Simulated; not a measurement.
# Tetragonal deformation path in SiF4

Method: DFT PBEsol, scalar-relativistic, plane waves, PAW. The runs took a 420 eV cutoff, a Γ-centred 8×8×8 mesh and Gaussian smearing (0.05 eV). No spin polarisation. Energies are free energies at this smearing, counted from the undisturbed cell; pressure is positive in compression.

Reference structure (as given, not relaxed at this level; it stands at -5.9 GPa, and it needn't be the usual structure):

```
Si F
1.0
    -2.70500    2.70500    2.70500
     2.70500   -2.70500    2.70500
     2.70500    2.70500   -2.70500
Si F
1 4
Direct
  0.00000 0.00000 0.00000
  0.34400 0.34400 0.34400
  0.65600 0.00000 0.00000
  0.00000 0.00000 0.65600
  0.00000 0.65600 0.00000
```

The cell holds molecules and no dispersion correction was added, so their binding is poorly described.

At fixed volume and fractional coordinates, lengths along (0.000, 0.000, 1.000) are scaled against those across it; ρ is that ratio over its starting value.

```tsv
ρ	ΔE (meV/atom)	pressure (GPa)	gap on the mesh (eV)
0.650	270.9	-10.3	5.71
0.707	176.2	-9.0	6.21
0.780	?	?	6.70
0.850	?	?	7.03
0.920	10.7	-6.2	7.23
1.000	0.0	-5.9	7.31
1.100	15.0	-6.2	7.21
1.200	?	?	6.94
1.300	126.8	-8.0	6.53
1.414	235.1	-9.3	5.94
```

Question: Give the withheld values.

Answer: ΔE (meV/atom) at ρ = 0.780: 91.3; pressure (GPa) at ρ = 0.780: -7.6; ΔE (meV/atom) at ρ = 0.850: 39.7; pressure (GPa) at ρ = 0.850: -6.7; ΔE (meV/atom) at ρ = 1.200: 58.0; pressure (GPa) at ρ = 1.200: -7.0.

Time and hardware: 10 of the runs behind this (PBEsol single point; inputs of 5 atoms) took 8.3 to 18 s of wall time each (median 17 s), on one thread (processor not recorded). The program was a development build.
